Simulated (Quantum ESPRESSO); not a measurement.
## ZrBr under changes of volume

One of the cells (25.806 Å³/atom); the others are scaled copies at fixed shape and fractional positions:

```
Zr Br
1.0
     3.45439    0.00000    0.00000
    -1.72719    2.99159    0.00000
     0.00000    0.00000    9.98886
Zr Br
2 2
Direct
  0.33333 0.66667 0.37652
  0.66667 0.33333 0.62348
  0.33333 0.66667 0.81742
  0.66667 0.33333 0.18258
```

The cell comes from a database or a generator and needn't be the stable form of this composition.

* Program: Quantum ESPRESSO 7.5
* Functional: PBE
* Potentials or basis: SSSP 1.3 efficiency PBE
* Cutoff: 748 eV
* Density cutoff: 5987 eV
* k mesh: 9 × 9 × 3
* Occupations: fermi-dirac, width 0.05 eV
* Spin: no spin polarisation

```csv
volume (Å³/atom),energy over the lowest point (meV/atom),pressure (GPa),largest force (eV/Å)
24.258,26.62,5.5,0.541
24.774,12.14,3.6,0.347
25.290,3.46,1.9,0.168
25.806,0.00,0.3,0.027
26.323,1.25,-1.1,0.148
26.839,?,?,?
27.355,16.05,-3.4,0.419
```

Problem. What does the run at 26.839 Å³/atom give?

Solution. Energy over the lowest point 6.74 meV/atom; pressure -2.3 GPa; largest force 0.289 eV/Å.

Worked out: A Birch-Murnaghan fit of order 3 (a polynomial in V^(-2/3)) to the other rows has its minimum at 25.92 Å³/atom with B0 = V·E''(V) = 72 GPa and B' = 4.2 at fixed shape and positions, which overstates the stiffness. It gives 6.74 meV/atom at 26.839 Å³/atom, against the run's 6.74, and -dE/dV = -2.3 GPa, against -2.3.

Energies are extrapolated to zero smearing.

Caveats: this functional lacks dispersion, which binds the layers, so the pressure and a relaxed spacing across them are unreliable.

Run times: 7 timed runs behind this (PBE single point; inputs of 4 atoms) took 84 s to 1.7 min of wall time each (median 89 s), on one thread of Arm Neoverse V1. Launch command: `OMP_NUM_THREADS=1 pw.x -in pw.in > pw.out`. The hosts were shared with other jobs, which can slow a run.
